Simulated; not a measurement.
Fixed-spin-moment curve of TlCu2S2

TlCu2S2 is taken as a measured crystal structure (space group I4/mmm), 5 atoms in the cell. Sizeable forces remain on the atoms, so the positions aren't those of the computed minimum. Source: COD entry 9012392, which need not be the ambient phase.

```
Tl Cu S
1.0
    -1.88855    1.88855    6.68955
     1.88855   -1.88855    6.68955
     1.88855    1.88855   -6.68955
Tl Cu S
1 2 2
Direct
  0.00000 0.00000 0.00000
  0.75000 0.25000 0.50000
  0.25000 0.75000 0.50000
  0.36000 0.36000 0.00000
  0.64000 0.64000 0.00000
```

Atoms are numbered from 1 in the order listed.

All numbers below come from DFT, PBE, PAW, plane waves, scalar-relativistic (development build ahead of 0.2.0).

```yaml
plane_wave_cutoff: 420 eV
k_point_mesh: 5×5×7 (Γ-centred)
occupations: Fermi–Dirac smearing, 0.03 eV
```

The total moment includes the space between the atomic spheres.

For a metal this mesh leaves errors of several meV/atom. The mesh has less symmetry than the lattice, which lowers the symmetry of the run.

The total moment of the cell is held fixed (separate Fermi levels for the two spins), shared at the start among the Cu atoms with one sign; no search for lower states follows. F is the free energy per cell, and F(lowest) that of the lowest run, the runs with a free moment included. Each row is one local solution, which need not be the lowest state at that M. The run at M = 0 starts without moments and gives the spin-unpolarised solution; a state with cancelling moments wasn't tried, and may lie lower.

The run at M = 0.60 μB took 14 s on 2 threads of Arm Neoverse V2, with other jobs on the host, peak memory 0.56 GiB.

| fixed M (μB/cell) | F − F(lowest) (meV/cell) | moments of Cu2 Cu3 S4 S5 (μB) |
| --- | --- | --- |
| 0.00 | 0 | 0.00 0.00 0.00 0.00 |
| 0.15 | 2 | 0.03 0.03 0.03 0.03 |
| 0.30 | 9 | 0.07 0.07 0.06 0.06 |
| 0.45 | ? | ? |
| 0.60 | 38 | 0.14 0.14 0.11 0.11 |
| 0.75 | 59 | 0.17 0.17 0.14 0.14 |
| 0.90 | 85 | 0.20 0.20 0.17 0.17 |
| 1.05 | ? | ? |
| 1.20 | 307 | 0.25 0.25 0.21 0.21 |

(1) Fill in the row for M = 0.45 μB.

(2) Fill in the row for M = 1.05 μB.

Answers

(1) 21 meV; moments Cu2 0.10, Cu3 0.10, S4 0.08, S5 0.08 μB.

(2) 153 meV; moments Cu2 0.23, Cu3 0.23, S4 0.20, S5 0.20 μB.

With the constraint released: “parallel moments, free total moment [Cu2 1.00, Cu3 1.00 μB]” ends at 0.00 μB, 0 meV; “parallel moments scaled by 0.1, free total moment [Cu2 0.10, Cu3 0.10 μB]” ends at 0.00 μB, 0 meV.
